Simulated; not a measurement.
## MnSe: computed properties

All numbers below come from DFT PBEsol, scalar-relativistic, plane waves, PAW.

Cutoff 420 eV; k points 14×14×14 on the computed 2-atom cell (Γ-centred); Gaussian smearing, width 0.10 eV; collinear spin from starting moments 4.38 0 μB.

The structure is relaxed at this level of theory with its symmetry kept.

Symmetry: Fm-3m, No. 225, cubic system. The conventional cell has a = 5.246 Å, b = 5.246 Å, c = 5.246 Å, α = 90.00°, β = 90.00°, γ = 90.00°. Mn (site symmetry m-3m) has 6 Se at 2.62 Å as nearest neighbours. Around Se (site symmetry m-3m) lie 6 Mn at 2.62 Å.

| Item | Value |
| --- | --- |
| Volume per atom | 18.05 Å³ |
| Formation energy from the elements' standard states (uncorrected) | -0.202 eV/atom |
| Kohn–Sham band gap | none (metal) |
| Density of states at the Fermi level | 1.17 states/eV per cell |
| Löwdin character within 0.5 eV of the Fermi level | Mn 3d 71 %, Se 4p 21 %, unprojected 5 % |
| Bader charges (e) | Mn (1 in the cell) 0.98, Se (1 in the cell) -0.98 |
| Total moment | 4.39 μB per cell |
| Site moments (μB; atoms counted from 1 over the whole cell) | Mn (atom 1) 3.98, Se (atom 2) 0.08 |

Only this magnetic start was tried.

Run times: 11 of the runs behind this (inputs of 2 to 29 atoms) needed 6.6 to 70 s of wall time each (median 11 s), on 1 to 8 threads of Intel Xeon Platinum 8488C (Sapphire Rapids), where recorded. Some hosts were shared with other jobs. The program was a development build.
